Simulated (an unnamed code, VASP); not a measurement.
Given: the input of a run of the unnamed code on Al2O3.

Contents of input.yaml:

```yaml
crystal:
  lattice:
    - [2.3988000139, 1.3849478338, 4.4627087]
    - [-2.3988000139, 1.3849478338, 4.4627087]
    - [0.0, -2.7698956675, 4.4627087]
  atoms:
    - { symbol: Al, position: [0.69319815, 0.69319815, 0.69319815] }
    - { symbol: Al, position: [0.30680185, 0.30680185, 0.30680185] }
    - { symbol: Al, position: [0.5, 0.5, 0.5] }
    - { symbol: Al, position: [0.0, 0.0, 0.0] }
    - { symbol: O, position: [0.10797252, 0.39603771, 0.72036147] }
    - { symbol: O, position: [0.27963853, 0.89202748, 0.60396229] }
    - { symbol: O, position: [0.60396229, 0.27963853, 0.89202748] }
    - { symbol: O, position: [0.39603771, 0.72036147, 0.10797252] }
    - { symbol: O, position: [0.72036147, 0.10797252, 0.39603771] }
    - { symbol: O, position: [0.89202748, 0.60396229, 0.27963853] }
hamiltonian:
  xc: pbe
  pseudopotentials: { kind: paw }
kpoints:
  mp_grid: { grid: [7, 7, 7] }
scf:
  occupations: { method: fermi_dirac, width: 0.05 }
output:
  forces: true
  stress: true
  eigenvalues: true
relax:
  f_tol: 0.01
  max_steps: 40
  cell: { stress_tol: 0.05 }
```

Potentials or basis: unnamed-code PAW.

Launch:

```console
$ dft run input.yaml --threads 4 --pin off --max-ram 11264MiB --backend cpu --events-out ev --progress --plain --runs-dir out
```

Translate it to VASP 6.6.1. Potentials there: VASP PAW PBE potentials, release 64 (Al, O).

As run (the cutoff follows the program's own potentials):

INCAR

```
PREC = Accurate ; ENCUT = 580
EDIFF = 1E-6 ; ISMEAR = -1
SIGMA = 0.05 ; LREAL = False
LASPH = True ; NELM = 80
ALGO = Fast ; ISIF = 3
LWAVE = False ; LCHARG = False
GGA = PE ; IBRION = 2
NSW = 60 ; EDIFFG = -0.02
```

Contents of KPOINTS:

```
regular mesh
0
Gamma
  7 7 7
```

The input POSCAR:

```
Al2O3
1.0
    2.3988000139      1.3849478338      4.4627087000
   -2.3988000139      1.3849478338      4.4627087000
    0.0000000000     -2.7698956675      4.4627087000
Al O
4 6
Direct
    0.6931981500      0.6931981500      0.6931981500
    0.3068018500      0.3068018500      0.3068018500
    0.5000000000      0.5000000000      0.5000000000
    0.0000000000      0.0000000000      0.0000000000
    0.1079725200      0.3960377100      0.7203614700
    0.2796385300      0.8920274800      0.6039622900
    0.6039622900      0.2796385300      0.8920274800
    0.3960377100      0.7203614700      0.1079725200
    0.7203614700      0.1079725200      0.3960377100
    0.8920274800      0.6039622900      0.2796385300
```

Potentials or basis: VASP PAW PBE potentials, release 64 (Al, O).

Command:

```console
$ cat potpaw_PBE.64/Al/POTCAR potpaw_PBE.64/O/POTCAR > POTCAR
$ mpirun -np 1 vasp_std > vasp.out
```

Both were run:

|  | VASP | unnamed code | unnamed code less VASP |
| --- | --- | --- | --- |
| gap on the k mesh at the Fermi level, each at its own relaxed structure (eV) | 5.67 | 5.66 | -0.007 |
| relaxed volume (Å³/atom) | 9.20 | 9.21 | +0.015 |
| relaxed cell length with the largest relative difference (Å) | 5.315 | 5.320 | +0.0050 |
| energy change over the relaxation (meV/atom) | -7 | -8 | -0.6 |

Caveats: an odd mesh through Γ misses points on the zone boundary, where band edges often lie (VASP); odd divisions of the mesh miss points on the zone boundary, where band edges often lie, so the gap on the mesh can be too wide (unnamed code); the plane-wave basis is chosen anew once the cell has moved, so the energies of steps on either side of that aren't comparable (unnamed code); the pressure holds a Pulay correction of +0.8 GPa for the finite cutoff (unnamed code). Expect the measured gap to be larger: semilocal functionals such as PBE lack the derivative discontinuity.

Run times:

- unnamed code: 25 s of wall time on 4 threads of an Arm Neoverse V1, started by `dft run input.yaml --threads 4 --pin off --max-ram 11264MiB --backend cpu --events-out ev --progress --plain --runs-dir out`.

Each run was timed once on a host shared with other jobs, which can slow it. The unnamed code's time covers its whole relaxation, of 8 steps. The unnamed code was a development build.
